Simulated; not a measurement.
A crystal relaxed with r2SCAN has space group P-3m1 (No. 164) and a = 4.356 Å, c = 7.300 Å.

```
atom  site       x       y       z
  Sr    1a  0.0000  0.0000  0.0000
  Cd    2d  0.3333  0.6667  0.6348
  Xx    2d  0.6667  0.3333  0.7456
```

r2SCAN gives a direct gap of 1.22 eV at Γ. With HSE06 the gap is 1.48 eV and direct, at Γ. Meshes: r2SCAN 12×12×4, HSE06 6×6×2.

Problem. Which element is Xx?
A. As
B. N
C. P
D. Sb

Solution. C. Xx is P: SrCd2P2 (P-3m1) from a database of computed structures. Sr is surrounded by 6 P at 3.13 Å; Cd is surrounded by 4 P at 2.64–2.78 Å; P is surrounded by 4 Cd at 2.64–2.78 Å and 3 Sr at 3.13 Å.

Calculated for a static, non-magnetic cell.

The runs are scalar-relativistic, without spin-orbit coupling.

The meshes of the hybrids are coarse, so their gaps aren't converged to the digits shown.

Timing: 7 timed runs behind this (inputs of 5 atoms) took 5.1 to 60 s of wall time each (median 13 s), on 4 threads of Arm Neoverse V2. The hosts were shared, and the program was a development build.
